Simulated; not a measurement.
## ZrO2: random displacements

These are results of DFT PBE, scalar-relativistic, plane waves, PAW, not measurements. Cutoff 420 eV, Γ-centred 6×6×6 k-points, Gaussian smearing of 0.05 eV. No spin polarisation. Energies are free energies at this smearing, counted from the undisturbed cell; pressure is positive in compression.

Zero of the scan (as given, not relaxed at this level; this fluorite-type form isn't the usual structure):

```
CELL_PARAMETERS angstrom
5.07000 0.00000 0.00000
0.00000 -5.07000 0.00000
0.00000 0.00000 -5.07000
ATOMIC_POSITIONS crystal
Zr 0.00000 0.50000 0.50000
Zr 0.50000 0.00000 0.50000
Zr 0.50000 0.50000 0.00000
Zr 0.00000 0.00000 0.00000
O 0.25000 0.25000 0.25000
O 0.75000 0.75000 0.25000
O 0.75000 0.25000 0.75000
O 0.25000 0.75000 0.75000
O 0.75000 0.75000 0.75000
O 0.25000 0.25000 0.75000
O 0.25000 0.75000 0.25000
O 0.75000 0.25000 0.25000
```

The atoms are displaced (Å, in the unstrained cell):

| atom | ux | uy | uz |
| --- | --- | --- | --- |
| Zr1 | -0.012 | -0.106 | -0.106 |
| Zr2 | -0.123 | 0.050 | 0.047 |
| Zr3 | -0.057 | 0.145 | 0.052 |
| Zr4 | -0.092 | -0.096 | -0.037 |
| O5 | 0.072 | -0.102 | 0.008 |
| O6 | 0.030 | -0.018 | 0.142 |
| O7 | -0.051 | 0.099 | -0.018 |
| O8 | 0.018 | -0.079 | -0.017 |
| O9 | 0.130 | 0.097 | 0.009 |
| O10 | 0.024 | 0.121 | 0.106 |
| O11 | 0.187 | -0.025 | -0.050 |
| O12 | -0.125 | -0.086 | -0.137 |

Strain (Voigt, engineering shear): (-0.0486, -0.0098, -0.0526, -0.0226, -0.0225, 0.0470).

What are the energy change, the stress and the forces?

ΔE = 413.8 meV/atom; stress (xx, yy, zz, yz, xz, xy; compression positive) (61.81, 42.84, 63.24, 6.62, 7.21, -10.40) GPa; gap on the mesh 3.68 eV.
```csv
atom,Fx (eV/Å),Fy,Fz
Zr1,0.76,2.04,3.05
Zr2,4.13,-1.39,-0.34
Zr3,1.86,-2.61,0.19
Zr4,0.34,0.30,-0.41
O5,-3.38,2.06,-0.25
O6,1.29,0.38,-1.95
O7,1.72,-0.21,-1.48
O8,0.47,2.10,-2.69
O9,-3.15,-1.85,0.22
O10,-2.24,-2.99,-0.96
O11,-4.27,2.09,2.87
O12,2.45,0.06,1.74
```

Cost: 1 run of about 1.2 core-minutes, on Arm Neoverse V2 (shared hosts).